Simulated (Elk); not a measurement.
NaI:

```xyz
2
Lattice="0.0000 3.2364 3.2364 3.2364 0.0000 3.2364 3.2364 3.2364 0.0000" Properties=species:S:1:pos:R:3 pbc="T T T"
I     3.2364    3.2364    3.2364
Na    0.0000    0.0000    0.0000
```

Base run:

- Program: Elk 11.2.3 (patched build)
- Functional: PBE
- Potentials or basis: APW+lo
- rgkmax: 8
- k mesh: 7 × 7 × 7
- Occupations: fermi-dirac, width 0.05 eV
- Spin: no spin polarisation

Its results: band gap on the k mesh 3.65 eV, direct.

Problem. The run is repeated on the same cell with these changes: spin from no spin polarisation to spin-orbit coupling, no magnetisation. What comes out?

Solution. Band gap on the k mesh 3.32 eV, direct.

Spin-orbit coupling splits the band edges, which narrows the gap.

Caveats: spin-orbit coupling is left out, which moves the levels of the heavy elements (some runs); spin-orbit coupling enters by a second variation, which tends to give splittings of heavy p shells too low and no reliable volumes (some runs).

Not every run made on this cell is shown here.

Wall time of the runs with 2 atoms in the input: PBE band structure, 7.3 s; PBE band structure with spin-orbit coupling, 75 s. They ran on 4 threads of Intel Xeon Platinum 8488C (Sapphire Rapids). Launch command: `OMP_NUM_THREADS=4 elk`. Each time covers all that its run computed. The hosts were shared with other jobs.
